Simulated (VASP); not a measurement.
TlF under changes of volume

One of the cells (22.065 Å³/atom); the others are scaled copies at fixed shape and fractional positions:

```xyz
2
Lattice="0.0000 2.7657 3.0601 2.6072 0.0000 3.0601 2.6072 2.7657 0.0000" Properties=species:S:1:pos:R:3 pbc="T T T"
Tl    0.0000    0.0000    0.0000
F     2.6072    2.7657    3.0601
```

```yaml
Program: VASP 6.6.1
Functional: PBE
Potentials_or_basis: VASP PAW PBE potentials, release 64 (Tl_d, F)
Cutoff: 520 eV
k_mesh: 8 × 8 × 8
Occupations: fermi-dirac, width 0.05 eV
Spin: no spin polarisation
```

| volume (Å³/atom) | energy over the lowest point (meV/atom) | pressure (GPa) | gap on the mesh (eV) |
| --- | --- | --- | --- |
| 20.335 | 64.85 | 6.9 | 1.69 |
| 20.767 | ? | ? | ? |
| 21.200 | 32.71 | 4.6 | 1.86 |
| 22.065 | 11.83 | 2.8 | 2.00 |
| 22.498 | 4.90 | 2.0 | 2.07 |
| 22.931 | 0.00 | 1.3 | 2.14 |

Question: What does the run at 20.767 Å³/atom give?

Answer: Energy over the lowest point 47.20 meV/atom; pressure 5.7 GPa; gap on the mesh 1.78 eV.

Worked out: A Birch-Murnaghan fit of order 3 (a polynomial in V^(-2/3)) to the other rows has no minimum within the range. It gives 47.23 meV/atom at 20.767 Å³/atom, against the run's 47.20, and -dE/dV = 5.9 GPa, against 5.7. A straight line through the other rows of the gap, of slope 3.72 eV per unit of ln V (its deformation potential), gives 1.77 eV, against the run's 1.78.

Energies are extrapolated to zero smearing.

Caveats: spin-orbit coupling is left out, which as a rule narrows the gap of such compounds by several tenths of an eV.

A mesh can miss the band edges.

Time and hardware: 6 timed runs behind this (PBE equation of state; inputs of 2 atoms) took 23 to 29 s of wall time each (median 27 s), on one MPI rank of Intel Xeon 6975P-C (Granite Rapids). Launch command: `mpirun -np 1 vasp_std > vasp.out`. The hosts were shared with other jobs.
